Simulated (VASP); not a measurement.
# GaAs (Imm2) in VASP: further runs

The runs below take GaAs through single point, with PBEsol.

Everything below comes from runs of VASP 6.6.1. Logs are shortened: lines on timing, memory, paths and dates and some standing lists are left out, and cuts for length are marked.

## Step 1: Starting point

It takes space group Imm2 (No. 44, orthorhombic). The conventional cell has a = 4.956 Å, b = 5.263 Å, c = 2.970 Å, α = 90.00°, β = 90.00°, γ = 90.00°. As (site symmetry mm2) has 4 Ga at 2.67 to 2.69 Å and 2 As at 2.97 Å as nearest neighbours. Ga (site symmetry mm2) has 4 As at 2.67 to 2.69 Å and 2 Ga at 2.97 Å as nearest neighbours.

Measurements of this composition are mostly on another form, of space group No. 216.

## Step 2: Single point, PBEsol, spin-orbit coupling, no magnetisation

File INCAR:

```
  PREC = Accurate
  ENCUT = 350
  EDIFF = 1E-7
  ISMEAR = 0
  SIGMA = 0.02
  LREAL = False
  LASPH = True
  NELM = 100
  ALGO = Normal
  ISIF = 2
  LWAVE = False
  LCHARG = False
  MAGMOM = 0 0 0 0 0 0
  LORBIT = 11
  LSORBIT = True
  GGA_COMPAT = False
  GGA = PS
  NBANDS = 34
```

File KPOINTS:

```
Automatic mesh
0
Gamma
  9 9 9
```

File POSCAR:

```
GaAs
1.0
   -2.4780500000      2.6317040000      1.4848330000
    2.4780500000     -2.6317040000      1.4848330000
    2.4780500000      2.6317040000     -1.4848330000
As Ga
1 1
Direct
    0.9524160000      0.9524160000      0.0000000000
    0.6020630000      0.1020630000      0.5000000000
```

Potentials or basis: VASP PAW PBE potentials, release 64 (As, Ga_d).

On the command line:

```bash
$ cat potpaw_PBE.64/As/POTCAR potpaw_PBE.64/Ga_d/POTCAR > POTCAR
$ mpirun -np 1 vasp_ncl > vasp.out
```

OUTCAR:

```text
PREC = Accurate
   ENCUT = 350
   EDIFF = 1E-7
   ISMEAR = 0
   LREAL = False
   LASPH = True
   NELM = 100
   ISIF = 2
   LORBIT = 11
   LSORBIT = True
   GGA = PS

 Found    225 irreducible k-points:

 Following reciprocal coordinates:
            Coordinates               Weight
  0.000000  0.000000  0.000000      1.000000
  0.111111  0.000000 -0.000000      2.000000
 -0.111111 -0.000000  0.000000      2.000000
  0.222222  0.000000 -0.000000      2.000000
 -0.222222 -0.000000  0.000000      2.000000
  0.333333  0.000000  0.000000      2.000000
   k-points           NKPTS =    225   k-points in BZ     NKDIM =    225   number of bands    NBANDS=     34
   number of dos      NEDOS =    301   number of ions     NIONS =      2
   total plane-waves  NPLWV =  13824
   dimension x,y,z NGX =    24 NGY =   24 NGZ =   24
   dimension x,y,z NGXF=    48 NGYF=   48 NGZF=   48
   ions per type =               1   1
   NGX,Y,Z   is equivalent  to a cutoff of  10.21, 10.21, 10.21 a.u.
   NGXF,Y,Z  is equivalent  to a cutoff of  20.42, 20.42, 20.42 a.u.
 SYSTEM =  unknown system
   PREC   = accura    normal or accurate (medium, high low for compatibility)
   ISTART =      0    job   : 0-new  1-cont  2-samecut
   ICHARG =      2    charge: 1-file 2-atom 10-const
   ISPIN  =      1    spin polarized calculation?
   LNONCOLLINEAR =      T non collinear calculations
   LSORBIT =      T    spin-orbit coupling
   LASPH  =      T    aspherical Exc in radial PAW
   ENCUT  =  350.0 eV  25.72 Ry    5.07 a.u.   5.96  5.96  5.96*2*pi/ulx,y,z
   NELM   =    100;   NELMIN=  2; NELMDL= -5     # of ELM steps
   EDIFF  = 0.1E-06   stopping-criterion for ELM
   LREAL  =      F    real-space projection
   EDIFFG = 0.1E-05   stopping-criterion for IOM
   NSW    =      0    number of steps for IOM
   IBRION =     -1    ionic relax: 0-MD 1-quasi-New 2-CG
   NFREE  =      0    steps in history (QN), initial steepest desc. (CG)
   ISIF   =      2    stress and relaxation
   ISYM   =      2    0-nonsym 1-usesym 2-fastsym
   POTIM  = 0.5000    time-step for ionic-motion
   TEBEG  =    0.0;   TEEND  =   0.0 temperature during run
   PSTRESS=    0.0 pullay stress
   NELECT =      18.0000    total number of electrons
   NUPDOWN=      -1.0000    fix difference up-down
   EMIN   =  10.00;   EMAX   =-10.00  energy-range for DOS
   EFERMI =   0.00;   METHOD = LEGACY
   ISMEAR =     0;   SIGMA  =   0.02  broadening in eV -4-tet -1-fermi 0-gaus
   EFERMI_NEDOS =   21; number of points for ismear=-14 and -15
   IALGO  =     38    algorithm
   IMIX   =      4    mixing-type and parameters
     AMIX     =   0.40;   BMIX     =  1.00
     AMIX_MAG =   1.60;   BMIX_MAG =  1.00
  volume/ion in A,a.u.               =      19.37       130.69
  Fermi-wavevector in a.u.,A,eV,Ry     =   1.268053  2.396273 21.877605  1.607959
  Thomas-Fermi vector in A             =   2.401168
   LORBIT       =     11    0 simple, 1 ext, 2 COOP (PROOUT), +10 PAW based schemes
   GGA     = PS    functional components
   LHFCALC =     F    Hartree Fock is set to
   AEXX    =    0.0000 exact exchange contribution
   IVDW    =     0    specifies the selected vdW correction
   LEPSILON=     F    determine dielectric tensor
   LRPA    =     F    only Hartree local field effects (RPA)
 Gauss-broadening in eV      SIGMA  =   0.02
  energy-cutoff  :      350.00
  volume of cell :       38.73
 maximum number of plane-waves:      1184
   NGX = 11   NGY = 11   NGZ = 11

 number of electron      18.0000000 magnetization       0.0000000      0.0000000      0.0000000

 number of electron      17.9999973 magnetization       0.0000000     -0.0000000      0.0000000

 number of electron      17.9999973 magnetization       0.0000000     -0.0000000     -0.0000000

 Free energy of the ion-electron system (eV)
  ---------------------------------------------------
  ext. energy  EPLUGINS =         0.00000000
  ---------------------------------------------------
  free energy    TOTEN  =        -8.50594805 eV

  energy without entropy =       -8.50585859  energy(sigma->0) =       -8.50590332

 E-fermi :   5.4698     XC(G=0): -10.8353

 val. band max:        5.4400446138   @ k =  -0.2222   0.4444   0.2222
 cond. band min:       5.4724020016   @ k =  -0.2222  -0.2222   0.1111
 fundamental gap:      0.0323573878
 Fermi energy:         5.4698425106

 k-point     1 :       0.0000    0.0000    0.0000
  band No.  band energies     occupation
      1      -9.7180      1.00000
      2      -9.7180      1.00000
      3      -9.6559      1.00000
      4      -9.6559      1.00000
      5      -9.2616      1.00000
      6      -9.2616      1.00000
[... 22 lines left out ...]
     29      16.1084      0.00000
     30      16.1084      0.00000

 k-point     2 :       0.1111    0.0000   -0.0000
  band No.  band energies     occupation
      1      -9.7086      1.00000
      2      -9.7063      1.00000
      3      -9.6571      1.00000
      4      -9.6566      1.00000
      5      -9.2596      1.00000
      6      -9.2563      1.00000
[... 22 lines left out ...]
     29      15.7254      0.00000
     30      15.7281      0.00000

 k-point     3 :      -0.1111   -0.0000    0.0000
  band No.  band energies     occupation
      1      -9.7086      1.00000
      2      -9.7063      1.00000
      3      -9.6571      1.00000
      4      -9.6566      1.00000
      5      -9.2596      1.00000
      6      -9.2563      1.00000
[... 22 lines left out ...]
     29      15.7254      0.00000
     30      15.7281      0.00000

 k-point     4 :       0.2222    0.0000   -0.0000
  band No.  band energies     occupation
      1      -9.6904      1.00000
      2      -9.6867      1.00000
      3      -9.6599      1.00000
      4      -9.6593      1.00000
      5      -9.2464      1.00000
      6      -9.2405      1.00000
[... 22 lines left out ...]
     29      14.0721      0.00000
     30      14.0732      0.00000

 k-point     5 :      -0.2222   -0.0000    0.0000
  band No.  band energies     occupation
      1      -9.6904      1.00000
      2      -9.6867      1.00000
      3      -9.6599      1.00000
      4      -9.6593      1.00000
      5      -9.2464      1.00000
      6      -9.2405      1.00000
[... 22 lines left out ...]
     29      14.0721      0.00000
     30      14.0732      0.00000

 k-point     6 :       0.3333    0.0000    0.0000
  band No.  band energies     occupation
      1      -9.6825      1.00000
      2      -9.6795      1.00000
      3      -9.6631      1.00000
      4      -9.6630      1.00000
      5      -9.2422      1.00000
      6      -9.2408      1.00000
[... 22 lines left out ...]
     29      13.6293      0.00000
     30      13.6302      0.00000

 [... further k-points ...]

 [bands above 30 left out]

------------------------ aborting loop because EDIFF is reached ----------------------------------------

  FORCE on cell =-STRESS in cart. coord.  units (eV):
  Direction    XX          YY          ZZ          XY          YZ          ZX
  --------------------------------------------------------------------------------------
  -------------------------------------------------------------------------------------
  Total       -1.2274061     -1.0219105     -0.7412248      0.0000000      0.0000000      0.0000000
  in kB      -50.7708180    -42.2706329    -30.6602588      0.0000000      0.0000000      0.0000000
  external PRESSURE =     -41.2339033 kB  Pullay stress =       0.0000000 kB

 VOLUME and BASIS-vectors are now :
 -----------------------------------------------------------------------------
  energy-cutoff  :      350.00
  volume of cell :       38.73
      direct lattice vectors                 reciprocal lattice vectors
    -2.478050000  2.631704000  1.484833000     0.000000000  0.189990972  0.336738206
     2.478050000 -2.631704000  1.484833000     0.201771554  0.000000000  0.336738206
     2.478050000  2.631704000 -1.484833000     0.201771554  0.189990972  0.000000000

 POSITION                                       TOTAL-FORCE (eV/Angst)
 -----------------------------------------------------------------------------------
      0.00000      0.00000      2.82836        -0.000000      0.000000     -0.045849
      0.00000      2.63170      0.30309         0.000000     -0.000000      0.045849
 -----------------------------------------------------------------------------------
    total drift:                                0.000002     -0.000001      0.000754

  FREE ENERGIE OF THE ION-ELECTRON SYSTEM (eV)
  ---------------------------------------------------
  free  energy   TOTEN  =        -8.5059480511 eV

  energy  without entropy=       -8.5058585873  energy(sigma->0) =       -8.50590332

 Spin-Orbit-Coupling matrix elements

 Ion:    1  E_soc:     -0.0268425
 l=   1
     0.0000000    -0.0044056    -0.0045654
    -0.0044056     0.0000000    -0.0044344
    -0.0045654    -0.0044344     0.0000000
 l=   2
     0.0000000    -0.0000010     0.0000000    -0.0000009    -0.0000032
    -0.0000010     0.0000000    -0.0000037    -0.0000007    -0.0000006
     0.0000000    -0.0000037     0.0000000    -0.0000047     0.0000000
    -0.0000009    -0.0000007    -0.0000047     0.0000000    -0.0000011
    -0.0000032    -0.0000006     0.0000000    -0.0000011     0.0000000
 l=   3
     0.0000000     0.0000000     0.0000000     0.0000000     0.0000000     0.0000000     0.0000000
     0.0000000     0.0000000     0.0000000     0.0000000     0.0000000     0.0000000     0.0000000
     0.0000000     0.0000000     0.0000000     0.0000000     0.0000000     0.0000000     0.0000000
     0.0000000     0.0000000     0.0000000     0.0000000     0.0000000     0.0000000     0.0000000
     0.0000000     0.0000000     0.0000000     0.0000000     0.0000000     0.0000000     0.0000000
     0.0000000     0.0000000     0.0000000     0.0000000     0.0000000     0.0000000     0.0000000
     0.0000000     0.0000000     0.0000000     0.0000000     0.0000000     0.0000000     0.0000000

 Ion:    2  E_soc:     -0.0106658
 l=   1
     0.0000000    -0.0009814    -0.0009783
    -0.0009814     0.0000000    -0.0009243
    -0.0009783    -0.0009243     0.0000000
 l=   2
     0.0000000    -0.0001684     0.0000000    -0.0001645    -0.0006399
    -0.0001684     0.0000000    -0.0004948    -0.0001641    -0.0001584
     0.0000000    -0.0004948     0.0000000    -0.0004973     0.0000000
    -0.0001645    -0.0001641    -0.0004973     0.0000000    -0.0001616
    -0.0006399    -0.0001584     0.0000000    -0.0001616     0.0000000
 l=   3
     0.0000000     0.0000000     0.0000000     0.0000000     0.0000000     0.0000000     0.0000000
     0.0000000     0.0000000     0.0000000     0.0000000     0.0000000     0.0000000     0.0000000
     0.0000000     0.0000000     0.0000000     0.0000000     0.0000000     0.0000000     0.0000000
     0.0000000     0.0000000     0.0000000     0.0000000     0.0000000     0.0000000     0.0000000
     0.0000000     0.0000000     0.0000000     0.0000000     0.0000000     0.0000000     0.0000000
     0.0000000     0.0000000     0.0000000     0.0000000     0.0000000     0.0000000     0.0000000
     0.0000000     0.0000000     0.0000000     0.0000000     0.0000000     0.0000000     0.0000000

 total charge

# of ion       s       p       d       tot
------------------------------------------
    1        1.283   1.370   0.039   2.691
    2        0.967   0.579   9.974  11.520
--------------------------------------------------
tot          2.250   1.948  10.012  14.211

 magnetization (x)

# of ion       s       p       d       tot
------------------------------------------
    1       -0.000   0.000   0.000  -0.000
    2        0.000   0.000   0.000   0.000
--------------------------------------------------
tot         -0.000   0.000   0.000   0.000

 magnetization (y)

# of ion       s       p       d       tot
------------------------------------------
    1        0.000  -0.000   0.000  -0.000
    2        0.000   0.000   0.000   0.000
--------------------------------------------------
tot          0.000  -0.000   0.000  -0.000

 magnetization (z)

# of ion       s       p       d       tot
------------------------------------------
    1        0.000   0.000   0.000   0.000
    2        0.000   0.000   0.000   0.000
--------------------------------------------------
tot          0.000   0.000   0.000   0.000
```

It took 4 min on 1 thread of Intel Xeon Platinum 8488C (Sapphire Rapids), shared host; peak memory 0.36 GiB.

The run converged, but some of its settings lie outside the range that counts as converged, so its numbers aren't taken as properties of the crystal.

Results:

* Free energy: -8.5059 eV
* Pressure: -4.1 GPa
* Largest force: 0.046 eV/Å
* Valence electrons inside the program's atomic spheres: As 2.69; Ga 11.52

Caveat: the cutoff is under 1.25 times the usual one of these potentials, so pressure, stress and relaxed cells hold a basis-set (Pulay) error; the PAW data sets were made with another functional, which shifts forces and pressure a little.

## Step 3: Single point, PBEsol, spin-orbit coupling, no magnetisation

INCAR: that of step 2 with these lines changed.

```diff
@@ -1,3 +1,3 @@
   PREC = Accurate
-  ENCUT = 350
+  ENCUT = 250
   EDIFF = 1E-7
```

File KPOINTS:

```
Automatic mesh
0
Gamma
  4 4 4
```

POSCAR is that of step 2.

Potentials or basis: VASP PAW PBE potentials, release 64 (As, Ga_d).

On the command line:

```bash
$ cat potpaw_PBE.64/As/POTCAR potpaw_PBE.64/Ga_d/POTCAR > POTCAR
$ mpirun -np 1 vasp_ncl > vasp.out
```

Wall time 20 s (1 thread of Intel Xeon Platinum 8488C (Sapphire Rapids), shared host); peak memory 0.16 GiB.

The run converged, but a check on its numbers failed (symmetry, net force, bounds or a known fault of this set-up), so they aren't taken as properties of the crystal.

Caveat: the k mesh is coarse (spacing up to 0.62 Å⁻¹), so the values aren't converged; the cutoff lies under the usual one of these potentials, so the numbers hold a large basis-set error; the PAW data sets were made with another functional, which shifts forces and pressure a little.

## Step 4: Single point, PBEsol, spin-orbit coupling, no magnetisation

INCAR: that of step 3 with these lines changed.

```diff
@@ -1,3 +1,3 @@
   PREC = Accurate
-  ENCUT = 250
+  ENCUT = 350
   EDIFF = 1E-7
```

File KPOINTS:

```
Automatic mesh
0
Gamma
  3 3 3
```

POSCAR is that of step 3.

On the command line:

```bash
$ cat potpaw_PBE.64/As/POTCAR potpaw_PBE.64/Ga_d/POTCAR > POTCAR
$ mpirun -np 1 vasp_ncl > vasp.out
```

It took 19 s on 1 thread of Intel Xeon Platinum 8488C (Sapphire Rapids), shared host; peak memory 0.19 GiB.

The run converged, but some of its settings lie outside the range that counts as converged, so its numbers aren't taken as properties of the crystal.

Results:

```yaml
Free_energy: -8.6575 eV
Pressure: -5.1 GPa
Largest_force: 0.008 eV/Å
Valence_electrons_inside_the_program's_atomic_spheres: As 2.71; Ga 11.50
```

Caveat: the k mesh is coarse (spacing up to 0.82 Å⁻¹), so the values aren't converged; the cutoff is under 1.25 times the usual one of these potentials, so pressure, stress and relaxed cells hold a basis-set (Pulay) error; the PAW data sets were made with another functional, which shifts forces and pressure a little.

## Step 5: For comparison

An earlier run on the cell as given: functional PBE; potentials or basis VASP PAW PBE potentials, release 64 (As, Ga_d); cutoff 520 eV; k mesh 10 × 10 × 10; occupations fermi-dirac, width 0.05 eV; no spin polarisation.

- Pressure: 0.0 GPa
- Largest force: 0.014 eV/Å
- Band gap on the k mesh: none (metal or under the smearing width)
